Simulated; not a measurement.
**MnAu: what the smearing changes**

Aim: hold MnAu and all else fixed and vary the smearing, to see how far energy and properties move.

Method: DFT, r2SCAN, all-electron LAPW, scalar-relativistic.

1 further run of the same task is left out (set aside as unsound or not needed).

**1. The system as given**

The structure is cubic, space group Pm-3m (No. 221). Conventional cell: a = 3.208 Å, b = 3.208 Å, c = 3.208 Å, α = 90.00°, β = 90.00°, γ = 90.00°. Around Mn (site symmetry m-3m) lie 8 Au at 2.78 Å. Around Au (site symmetry m-3m) lie 8 Mn at 2.78 Å.

As a file:

```
CELL_PARAMETERS angstrom
3.20776 0.00000 0.00000
0.00000 3.20776 0.00000
0.00000 0.00000 3.20776
ATOMIC_POSITIONS crystal
Mn 0.50000 0.50000 0.50000
Au 0.00000 0.00000 0.00000
```

The cell is one relaxed in the Materials Project, used as it stands.

Atoms are numbered in the order of the input: Mn1, Au2.

**2. With cold smearing of 0.15 eV**

input.yaml reads:

```yaml
crystal:
  lattice:
    - [3.20775807, 0.0, 0.0]
    - [0.0, 3.20775807, 0.0]
    - [0.0, 0.0, 3.20775807]
  atoms:
    - { symbol: Mn, position: [0.5, 0.5, 0.5], spin: 4.0 }
    - { symbol: Au, position: [0.0, 0.0, 0.0] }
magnetization:
  spin_polarized: true
kpoints:
  mp_grid: { grid: [13, 13, 13] }
scf:
  occupations: { method: cold, width: 0.15 }
hamiltonian:
  xc: r2scan
  pseudopotentials: { kind: all_electron, lapw: { basis_error: 0.001 } }
output:
  forces: true
  stress: true
  eigenvalues: true
```

Started as:

```bash
$ dft run input.yaml --threads 1 --pin off --max-ram 3072MiB --backend cpu --events-out ev --progress --plain --runs-dir out
```

Output (excerpt; [...] marks lines left out):

```text
LAPW: plane waves up to 8.131 Å⁻¹, error target 1.0e-3 eV per atom; small_component_spin mean_spin; Mn in spheres of 1.345 Å, 15 of its electrons in bands, Dirac shells []; Au in spheres of 1.433 Å, 43 of its electrons in bands, Dirac shells []
[...]
Pseudopotentials: kind: all_electron
Pseudopotential: Mn, LAPW, valence charge 15, Koelling and Harmon's equation, gaussian nucleus
Pseudopotential: Au, LAPW, valence charge 43, Koelling and Harmon's equation, gaussian nucleus
Functional definition: r2SCAN
[...]
Crystal: 2 atoms, lattice volume = 33.007 Å³
Basis set: ecut = 251.90268030944299 eV, 305 PW (Γ), exchange–correlation at level 3
Bands: 38, of which v1, the nominal top of the filled ones, is band 29 counted from 1 (28 counted from 0)
Symmetry: 48 space group operations
Space group: Pm-3m (ITA 221), of the structure as read, at distance tolerance 3.2e-5 Å
Magnetic group: BNS 221.92 (UNI 1594), of the structure as read, at distance tolerance 3.2e-5 Å
k-points: 84 of 2197
[...]
Starting moments: Σ|m| = 4 μB on 1 of 2 sites
[...]
SCF iter   1: F=—  HF=-548820.162156 eV  |F-HF|=—  |Δ(HF+E_count)|=         —  Δρ=1.98e-2 (↑1.98e-2 ↓1.85e-2)  dr2=6.62e-1  dr2_τ=1.63e0  dr2_m=1.37e-2  M=4.199 μB ∫|m|=4.272 μB  β_m=1.00  ethr=1.14e-3  ⟨swp⟩=2.0  Hψ=40564  notcnv=0
[...]
spin=Collinear: Kerker preconditioning applied to the charge; magnetization (m = ρ↑ − ρ↓) channel mixes plain (no charge-response kernel on spin).
[...]
the basis was enlarged: its passes take 3.5 MiB over the memory plan, 2 of 2 planned eigensolver slots
[...]
iteration 9: the input's own smearing fills from here on; a Gaussian of 0.15 eV has filled iterations ahead of it
[...]
SCF iter  15: F=-548820.062254 eV  HF=-548820.062254 eV  |F-HF|=6.62e-8  |Δ(HF+E_count)|=   1.07e-7  S|Δr|=    0.00e0  Δρ=6.07e-6 (↑5.92e-6 ↓6.07e-6)  dr2=2.89e-8  dr2_τ=2.71e-9  dr2_m=4.65e-12  M=4.321 μB ∫|m|=4.561 μB  ethr=5.74e-10  ⟨swp⟩=2.6  Hψ=18231  notcnv=0
[...]
this state was not tested for a lower state beside it, because cold or Methfessel-Paxton smearing, or corrected tetrahedra, fill the levels in a way that the test cannot read (fill_not_monotonic; see scf.lower_state_search)
SCF converged after 15 iterations
Magnetization: 4.3206 μB (31.1603 up, 26.8397 down)
Absolute magnetization: 4.5608 μB (∫|ρ↑−ρ↓|)
Spin contamination: 0.1690 ħ² per cell (⟨S²⟩ above its minimum at these occupations)
Per-site moments (μB) at R_I (Å): [(4.253689940363943, 1.3454965925938152), (0.04507980633322717, 1.4325033438253012)]
Free energy (F): -548820.062254 eV
[...]
E sigma→0 (E₀):  -548820.061794 eV
Entropy (-TS):   -0.001380 eV (-0.690 meV/atom)
Fermi energy:    20.050834 eV
[...]
--- Forces (eV/Å), atoms counted from 1 ---
  atom   1  Mn    -0.00000000    -0.00000000     0.00000000
  atom   2  Au    -0.00000000     0.00000000     0.00000000
[...]
--- Stress (GPa, compression-positive) ---
        0.254572      -0.000000       0.000000
       -0.000000       0.254572       0.000000
        0.000000       0.000000       0.254572
  P = ⅓ Tr σ = 0.2546 GPa (2.546 kbar)
--- Band table (eV; the first three rows and the last of 168) ---
[...]
```

It took 68 s on 1 thread, shared host.

In short: pressure 0.25 GPa; no gap; spin moments Mn1 4.25, Au2 0.05 μB.

**3. With Gaussian smearing of 0.05 eV**

input.yaml, as its differences from that of step 2:

```diff
@@ -13,3 +13,3 @@
 scf:
-  occupations: { method: cold, width: 0.15 }
+  occupations: { method: gaussian, width: 0.05 }
 hamiltonian:
```

Started as:

```bash
$ dft run input.yaml --threads 1 --pin off --max-ram 3072MiB --backend cpu --events-out ev --progress --plain --runs-dir out
```

Output (excerpt; [...] marks lines left out):

```text
LAPW: plane waves up to 8.131 Å⁻¹, error target 1.0e-3 eV per atom; small_component_spin mean_spin; Mn in spheres of 1.345 Å, 15 of its electrons in bands, Dirac shells []; Au in spheres of 1.433 Å, 43 of its electrons in bands, Dirac shells []
[...]
Pseudopotentials: kind: all_electron
Pseudopotential: Mn, LAPW, valence charge 15, Koelling and Harmon's equation, gaussian nucleus
Pseudopotential: Au, LAPW, valence charge 43, Koelling and Harmon's equation, gaussian nucleus
Functional definition: r2SCAN
[...]
Crystal: 2 atoms, lattice volume = 33.007 Å³
Basis set: ecut = 251.90268030944299 eV, 305 PW (Γ), exchange–correlation at level 3
Bands: 38, of which v1, the nominal top of the filled ones, is band 29 counted from 1 (28 counted from 0)
Symmetry: 48 space group operations
Space group: Pm-3m (ITA 221), of the structure as read, at distance tolerance 3.2e-5 Å
[...]
SCF converged after 14 iterations
Magnetization: 4.3212 μB (31.1606 up, 26.8394 down)
Absolute magnetization: 4.5601 μB (∫|ρ↑−ρ↓|)
Spin contamination: 0.1681 ħ² per cell (⟨S²⟩ above its minimum at these occupations)
Per-site moments (μB) at R_I (Å): [(4.252444808031308, 1.3454965925938152), (0.04574938464065781, 1.4325033438253012)]
Free energy (F): -548820.062164 eV
[...]
E sigma→0 (E₀):  -548820.061616 eV
Entropy (-TS):   -0.001096 eV (-0.548 meV/atom)
Fermi energy:    20.055760 eV
[...]
--- Forces (eV/Å), atoms counted from 1 ---
  atom   1  Mn    -0.00000000     0.00000000    -0.00000000
  atom   2  Au    -0.00000000    -0.00000000    -0.00000000
[...]
--- Stress (GPa, compression-positive) ---
        0.211782       0.000000      -0.000000
        0.000000       0.211782       0.000000
       -0.000000       0.000000       0.211782
  P = ⅓ Tr σ = 0.2118 GPa (2.118 kbar)
--- Band table (eV; the first three rows and the last of 168) ---
[...]
```

It took 72 s on 1 thread, shared host.

Read from it: pressure 0.21 GPa; no gap; spin moments Mn1 4.25, Au2 0.05 μB.

**4. With Fermi–Dirac smearing of 0.01 eV**

input.yaml, as its differences from that of step 3:

```diff
@@ -13,3 +13,3 @@
 scf:
-  occupations: { method: gaussian, width: 0.05 }
+  occupations: { method: fermi_dirac, width: 0.01 }
 hamiltonian:
```

Started as:

```bash
$ dft run input.yaml --threads 1 --pin off --max-ram 3072MiB --backend cpu --events-out ev --progress --plain --runs-dir out
```

Output (excerpt; [...] marks lines left out):

```text
LAPW: plane waves up to 8.131 Å⁻¹, error target 1.0e-3 eV per atom; small_component_spin mean_spin; Mn in spheres of 1.345 Å, 15 of its electrons in bands, Dirac shells []; Au in spheres of 1.433 Å, 43 of its electrons in bands, Dirac shells []
[...]
Pseudopotentials: kind: all_electron
Pseudopotential: Mn, LAPW, valence charge 15, Koelling and Harmon's equation, gaussian nucleus
Pseudopotential: Au, LAPW, valence charge 43, Koelling and Harmon's equation, gaussian nucleus
Functional definition: r2SCAN
[...]
Crystal: 2 atoms, lattice volume = 33.007 Å³
Basis set: ecut = 251.90268030944299 eV, 305 PW (Γ), exchange–correlation at level 3
Bands: 38, of which v1, the nominal top of the filled ones, is band 29 counted from 1 (28 counted from 0)
Symmetry: 48 space group operations
Space group: Pm-3m (ITA 221), of the structure as read, at distance tolerance 3.2e-5 Å
[...]
SCF converged after 13 iterations
Magnetization: 4.3223 μB (31.1612 up, 26.8388 down)
Absolute magnetization: 4.5602 μB (∫|ρ↑−ρ↓|)
Spin contamination: 0.1671 ħ² per cell (⟨S²⟩ above its minimum at these occupations)
Per-site moments (μB) at R_I (Å): [(4.252337993579118, 1.3454965925938152), (0.04636496727442818, 1.4325033438253012)]
Free energy (F): -548820.061803 eV
[...]
E sigma→0 (E₀):  -548820.061685 eV
Entropy (-TS):   -0.000236 eV (-0.118 meV/atom)
Fermi energy:    20.059738 eV
[...]
--- Forces (eV/Å), atoms counted from 1 ---
  atom   1  Mn    -0.00000000     0.00000000     0.00000000
  atom   2  Au    -0.00000000    -0.00000000    -0.00000000
[...]
--- Stress (GPa, compression-positive) ---
        0.201894       0.000000       0.000000
        0.000000       0.201894       0.000000
        0.000000       0.000000       0.201894
  P = ⅓ Tr σ = 0.2019 GPa (2.019 kbar)
--- Band table (eV; the first three rows and the last of 168) ---
[...]
```

Wall time 67 s (1 thread, shared host).

This run gives: pressure 0.20 GPa; no gap; spin moments Mn1 4.25, Au2 0.05 μB.

**5. With Fermi–Dirac smearing of 0.15 eV**

input.yaml, as its differences from that of step 4:

```diff
@@ -13,3 +13,3 @@
 scf:
-  occupations: { method: fermi_dirac, width: 0.01 }
+  occupations: { method: fermi_dirac, width: 0.15 }
 hamiltonian:
```

Started as:

```bash
$ dft run input.yaml --threads 1 --pin off --max-ram 3072MiB --backend cpu --events-out ev --progress --plain --runs-dir out
```

Output (excerpt; [...] marks lines left out):

```text
LAPW: plane waves up to 8.131 Å⁻¹, error target 1.0e-3 eV per atom; small_component_spin mean_spin; Mn in spheres of 1.345 Å, 15 of its electrons in bands, Dirac shells []; Au in spheres of 1.433 Å, 43 of its electrons in bands, Dirac shells []
[...]
Pseudopotentials: kind: all_electron
Pseudopotential: Mn, LAPW, valence charge 15, Koelling and Harmon's equation, gaussian nucleus
Pseudopotential: Au, LAPW, valence charge 43, Koelling and Harmon's equation, gaussian nucleus
Functional definition: r2SCAN
[...]
Crystal: 2 atoms, lattice volume = 33.007 Å³
Basis set: ecut = 251.90268030944299 eV, 305 PW (Γ), exchange–correlation at level 3
Bands: 38, of which v1, the nominal top of the filled ones, is band 29 counted from 1 (28 counted from 0)
Symmetry: 48 space group operations
Space group: Pm-3m (ITA 221), of the structure as read, at distance tolerance 3.2e-5 Å
[...]
SCF converged after 14 iterations
Magnetization: 4.3397 μB (31.1699 up, 26.8301 down)
Absolute magnetization: 4.5641 μB (∫|ρ↑−ρ↓|)
Spin contamination: 0.1658 ħ² per cell (⟨S²⟩ above its minimum at these occupations)
Per-site moments (μB) at R_I (Å): [(4.2604703240034265, 1.3454965925938152), (0.052024777052302795, 1.4325033438253012)]
Free energy (F): -548820.093392 eV
[...]
E sigma→0 (E₀):  -548820.062397 eV
Entropy (-TS):   -0.061989 eV (-30.995 meV/atom)
Fermi energy:    20.028038 eV
[...]
--- Forces (eV/Å), atoms counted from 1 ---
  atom   1  Mn    -0.00000000     0.00000000     0.00000000
  atom   2  Au    -0.00000000    -0.00000000     0.00000000
[...]
--- Stress (GPa, compression-positive) ---
        0.567123       0.000000      -0.000000
        0.000000       0.567123       0.000000
       -0.000000       0.000000       0.567123
  P = ⅓ Tr σ = 0.5671 GPa (5.671 kbar)
--- Band table (eV; the first three rows and the last of 168) ---
[...]
```

It took 71 s on 1 thread, shared host.

Read from it: pressure 0.57 GPa; no gap; spin moments Mn1 4.26, Au2 0.05 μB.

**6. With tetrahedron filling**

input.yaml, as its differences from that of step 5:

```diff
@@ -13,3 +13,3 @@
 scf:
-  occupations: { method: fermi_dirac, width: 0.15 }
+  occupations: { method: tetrahedron }
 hamiltonian:
```

Started as:

```bash
$ dft run input.yaml --threads 1 --pin off --max-ram 3072MiB --backend cpu --events-out ev --progress --plain --runs-dir out
```

Output (excerpt; [...] marks lines left out):

```text
Warning: output.forces, output.stress, relax.cell or npt_langevin: where a Kohn–Sham band that disperses or a degenerate level is filled in part under the method tetrahedron, the forces or the stress that this run publishes need not agree with its energy (scf.occupations.method in the [...]
LAPW: plane waves up to 8.131 Å⁻¹, error target 1.0e-3 eV per atom; small_component_spin mean_spin; Mn in spheres of 1.345 Å, 15 of its electrons in bands, Dirac shells []; Au in spheres of 1.433 Å, 43 of its electrons in bands, Dirac shells []
[...]
Pseudopotentials: kind: all_electron
Pseudopotential: Mn, LAPW, valence charge 15, Koelling and Harmon's equation, gaussian nucleus
Pseudopotential: Au, LAPW, valence charge 43, Koelling and Harmon's equation, gaussian nucleus
Functional definition: r2SCAN
[...]
davidson cushion auto → on  (no smearing: the cushion is to keep the highest requested band from converging to the state above it; pin scf.eigensolver.cushion to override)
Crystal: 2 atoms, lattice volume = 33.007 Å³
[...]
this state was not tested for a lower state beside it, because cold or Methfessel-Paxton smearing, or corrected tetrahedra, fill the levels in a way that the test cannot read (fill_not_monotonic; see scf.lower_state_search)
SCF converged after 15 iterations
Magnetization: 4.3294 μB (31.1647 up, 26.8353 down)
Absolute magnetization: 4.5654 μB (∫|ρ↑−ρ↓|)
Spin contamination: 0.1701 ħ² per cell (⟨S²⟩ above its minimum at these occupations)
Per-site moments (μB) at R_I (Å): [(4.261610469811863, 1.3454965925938152), (0.04502121758310551, 1.4325033438253012)]
Free energy (F): -548820.062909 eV
[...]
E sigma→0 (E₀):  -548820.062909 eV
Entropy (-TS):   -0.000077 eV (-0.038 meV/atom)
Fermi energy:    20.019898 eV
[...]
--- Forces (eV/Å), atoms counted from 1 ---
  atom   1  Mn    -0.00000000     0.00000000    -0.00000000
  atom   2  Au    -0.00000000     0.00000000     0.00000000
[...]
--- Stress (GPa, compression-positive) ---
        0.481322       0.000000       0.000000
        0.000000       0.481322       0.000000
        0.000000       0.000000       0.481322
  P = ⅓ Tr σ = 0.4813 GPa (4.813 kbar)
--- Band table (eV; the first three rows and the last of 168) ---
[...]
```

Run time: 67 s. Hardware: 1 thread, shared host.

This run gives: spin moments Mn1 4.26, Au2 0.05 μB.

**7. All runs together**

```
                       smearing  energy from the first row (meV/atom)  moment Mn1 (μB)  moment Au2 (μB)  SCF cycles, all passes  time
       cold smearing of 0.15 eV                                  0.00             4.25             0.05                      15  68 s
   Gaussian smearing of 0.05 eV                                  0.09             4.25             0.05                      14  72 s
Fermi–Dirac smearing of 0.01 eV                                  0.05             4.25             0.05                      13  67 s
Fermi–Dirac smearing of 0.15 eV                                 -0.30             4.26             0.05                      14  71 s
            tetrahedron filling                                 -0.56             4.26             0.05                      15  67 s
```

Energies are those extrapolated to zero smearing.

**8. What came out**

| quantity | value |
| --- | --- |
| largest change of energy from «cold smearing of 0.15 eV» (zero smearing) | -0.6 meV/atom (tetrahedron filling) |
| pressure, lowest to highest (LAPW) | 0.20 to 0.57 GPa |
| largest moment, lowest to highest (LAPW) | 4.25 to 4.26 μB |

**Reading.** Across the runs the energy spans 0.6 meV/atom. The pressure spans 0.37 GPa (LAPW, the tetrahedron run left out, since its derivatives are unreliable). Other magnetic orders may lie lower; this is the state that the run reached. Spin-orbit coupling is left out, though the cell holds Au; in elements this heavy it can shift bands and gaps by tenths of an eV. With one magnetic atom in the cell only ferromagnetic order fits; the real order can differ.
